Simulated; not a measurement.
The system is MnCuO2 (Crednerite).

```
Cu Mn O
1.0
     2.76500   -1.44200    0.00000
     2.76500    1.44200    0.00000
    -1.48671    0.00000    5.70755
Cu Mn O
1 1 2
Direct
  0.50000 0.50000 0.50000
  0.00000 0.00000 0.00000
  0.58400 0.58400 0.85700
  0.41600 0.41600 0.14300
```

```yaml
Program: an electronic-structure code
Task: single point
Functional: PBEsol
Potentials_or_basis: all-electron LAPW, scalar-relativistic
Cutoff: 512 eV (chosen from the basis error)
Basis_error_allowed: 0.001 eV/atom
k_mesh: 10 × 10 × 5
Occupations: fermi-dirac, width 0.05 eV
Spin: collinear spin, ferromagnetic start
Starting_moments: "[0.6, 4.0, 0.0, 0.0] μB"
```

On this cell: pressure 14.0 GPa; largest force 5.977 eV/Å; net moment 3.78 μB per cell; site moments Cu +0.03; Mn +3.15; O +0.08 μB; band gap on the k mesh none (metal or under the smearing width).

The same run follows on a disturbed copy (atoms moved at random, drawn with an rms of 0.05 Å):

```
CELL_PARAMETERS angstrom
2.76500 -1.44200 0.00000
2.76500 1.44200 0.00000
-1.48671 0.00000 5.70755
ATOMIC_POSITIONS crystal
Cu 0.51793 0.49154 0.50700
Mn 0.99575 0.99631 0.99987
O 0.58281 0.58998 0.85965
O 0.40983 0.43785 0.14905
```

Problem. What does the disturbed cell give?

Solution. The energy (extrapolated to zero smearing) moves by -3.1 meV/atom; pressure 14.2 GPa; largest force 6.166 eV/Å; net moment 3.81 μB per cell; site moments Cu +0.04; Mn +3.14; O +0.08, +0.09 μB; band gap on the k mesh none (metal or under the smearing width).

Forces in eV/Å, atoms in the order of the input:
```
Cu   0.010  0.208 -0.153
Mn   0.019  0.934 -0.057
O    2.683 -0.189 -5.246
O   -2.712 -0.953  5.456
```

Stress tensor (GPa, compression positive):
```
 13.27   1.10 -14.61
  1.10  24.33  -1.95
-14.61  -1.95   5.13
```

Caveats: the cell's inner coordinates are idealised or old, which leaves forces on the atoms; semilocal functionals often make such compounds metallic where correlation or magnetic order opens a gap, which also shifts bond lengths; only a ferromagnetic start was run, and an antiferromagnetic order may lie lower in energy.

Time and hardware: of two timed runs behind this (PBEsol single point; inputs of 4 atoms), the shorter took 46 s of wall time and the longer 2.6 min, on 4 threads of Intel Xeon 6975P-C (Granite Rapids). Launch command: `dft run input.yaml --threads 4 --pin off --max-ram 12288MiB --backend cpu --events-out ev --progress --plain --runs-dir out`. The hosts were shared, so the times are rough. The program was a development build.
